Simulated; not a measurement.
TlI: the effect of functional

The system is TlI.

```
Tl I
1.0
     4.11230    0.00000    0.00000
     0.00000    4.11230    0.00000
     0.00000    0.00000    4.11230
Tl I
1 1
Direct
  0.00000 0.00000 0.00000
  0.50000 0.50000 0.50000
```

The cell isn't the ideal one: volume scaled by 0.94.

Alike in all runs:

```yaml
Program: an electronic-structure code
Task: single point
Potentials_or_basis: all-electron LAPW, scalar-relativistic
Cutoff: 135 eV (chosen from the basis error)
Basis_error_allowed: 0.001 eV/atom
k_mesh: 6 × 6 × 6
Occupations: fermi-dirac, width 0.05 eV
Spin: no spin polarisation
```

```csv
functional,gap on the mesh (eV),pressure (GPa)
LDA,?,?
PBEsol,1.28,0.4
r2SCAN,1.72,2.4
```

What does the run with functional LDA give?

gap on the mesh 1.24 eV; pressure -0.9 GPa.

Caveats: spin-orbit coupling is left out, which as a rule narrows the gap of such compounds by several tenths of an eV.

A k mesh can miss the band edges.

Wall time of the runs with 2 atoms in the input: LDA single point, 4 s; PBEsol single point, 4.2 s; r2SCAN single point, 6.3 s. They ran on one thread of Intel Xeon Platinum 8488C (Sapphire Rapids). This isn't a like-for-like benchmark. The hosts were shared, and the program was a development build.
